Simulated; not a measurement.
## Could Ti₂C exist in this structure?

Plane-wave DFT with scalar-relativistic PAW potentials. The crystal relaxes under PBE to Fd-3m with a = 8.636 Å, 13.42 Å³/atom. No spin polarisation. Whether it is the stable form of this composition wasn't checked.

Space group Fd-3m:1 (No. 227). a = 8.636 Å, b = 8.636 Å, c = 8.636 Å, α = 90.00°, β = 90.00°, γ = 90.00°
```
atom site symmetry x y z
  Ti   32e       .3m  0.8812  0.1188  0.1188
   C   16c      .-3m  0.1250  0.1250  0.1250
```

Task: Test it against the elements, against displacements at the zone centre and against strain.

Result:
- Energy over the elements: -0.664 eV/atom (PBE, standard states in the same functional, gases uncorrected)
- Optical modes at Γ: all 33 real, 217 to 733 cm⁻¹ (LDA, no gap at this level, so no LO-TO term)
- Least eigenvalue of the elastic tensor: 91 GPa (LDA, smearing 0.15 eV on a cell relaxed with it; where the run has no gap this value hangs on mesh and smearing)

It passes all three tests. So it is a local minimum against everything tried and bound against the elements. Modes at other wave vectors, other structures and decomposition into other compounds weren't tested here. The modes and the tensor belong to cells relaxed at their own level (12.67 Å³/atom for the tensor), not to the cell shown; modes and shear constants soften as a cell grows, so the larger cell shown may fail a test that the smaller one passes.

Run times: 7 timed runs behind this took 0.36 s to 10 min of wall time each (median 6.3 s), on 1 to 4 threads of various AMD EPYC, Arm Neoverse and Intel Xeon processors (where recorded). Of these: PBE cell relaxation (12 atoms), 50 s on 2 threads; LDA phonon run, 8.1 min on 4 threads; LDA elastic-constant run (12 atoms), 10 min on 4 threads. This isn't a like-for-like benchmark. Some hosts were shared with other jobs. The program was a development build.
